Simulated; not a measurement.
**LDA, PBE, PBEsol and r²SCAN on YSb**

```
Y Sb
1.0
     0.00000    3.10579    3.10579
     3.10579    0.00000    3.10579
     3.10579    3.10579    0.00000
Y Sb
1 1
Direct
  0.50000 0.50000 0.50000
  0.00000 0.00000 0.00000
```

Atoms are numbered in the order listed.

Conventional cell: a = 6.212 Å, b = 6.212 Å, c = 6.212 Å, α = 90.00°, β = 90.00°, γ = 90.00°. Y (atom 1) is surrounded by 6 Sb at 3.11 Å. Sb (atom 2) has 6 Y at 3.11 Å as nearest neighbours.

Structure from Materials Project entry mp-215 (possibly hypothetical), not relaxed further.

No spin–orbit coupling, which matters for the heavy atoms here.

One fixed cell is solved with several functionals by frozen-core PAW, scalar-relativistically. A positive pressure means that the functional wants a larger cell.

The PAW files were made with PBE; their cores are remade for each functional.

Settings: a Γ-centred 10×10×10 k mesh, Fermi–Dirac smearing of 0.05 eV, cutoff 420 eV, no spin polarisation.

Cutoffs: PBE 420 eV, LDA 420 eV, PBEsol 420 eV, r²SCAN 500 eV.

```tsv
setting	P (GPa)	lowest level at Γ above −25 eV, from the valence-band top or, without a gap, the Fermi level (eV)
PBE	-0.21	-22.95
LDA	-4.46	-22.85
PBEsol	-2.76	-22.85
r²SCAN	-0.05	-23.91
```

Cost: 4 timed runs behind this (inputs of 2 atoms) took 4.7 to 13 s of wall time each, on one thread (processor not recorded). The program was a development build.
